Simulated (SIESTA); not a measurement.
**AlAs: elastic constants with PBE**

AlAs:

```
As Al
1.0
     0.00051    2.88068    2.88068
     2.88068    0.00051    2.88068
     2.88068    2.88068    0.00051
As Al
1 1
Direct
  0.75001 0.75001 0.75001
  0.99999 0.99999 0.99999
```

The cell isn't the ideal one: cell relaxed.

- Program: SIESTA 5.4.2
- Task: elastic constants
- Functional: PBE
- Potentials or basis: PseudoDojo 0.4 standard (PBE files)
- Basis: DZP (energy shift 0.002 Ry; radii capped at 9.5 bohr)
- Grid cutoff: 500 Ry
- Energy shift: 0.002 Ry
- k mesh: 6 × 6 × 6
- Occupations: fermi-dirac, width 0.05 eV
- Spin: no spin polarisation
- force tolerance: 0.005 eV/Å
- Hamiltonian tolerance: 0.0001 eV
- density-matrix tolerance: 1e-05

| Item | Value |
| --- | --- |
| Elastic constants C11, C12, C44 | 110, 48, 55 GPa |
| Voigt bulk modulus | 69 GPa |

Elastic tensor in Voigt notation (GPa, in the Cartesian axes of the cell as first typed):
```
110  48  48   0   0   0
 48 110  48   0   0   0
 48  48 110   0   0   0
  0   0   0  55   0   0
  0   0   0   0  55   0
  0   0   0   0   0  55
```

All runs of the series together: 13 min on 1 thread of Arm Neoverse V1, with other jobs on the host.

Caveat: semicore shells carry a single zeta, which can move pressures by several GPa and volumes by a few percent; the basis of atomic orbitals isn't converged, which shifts pressures, moduli and gaps.
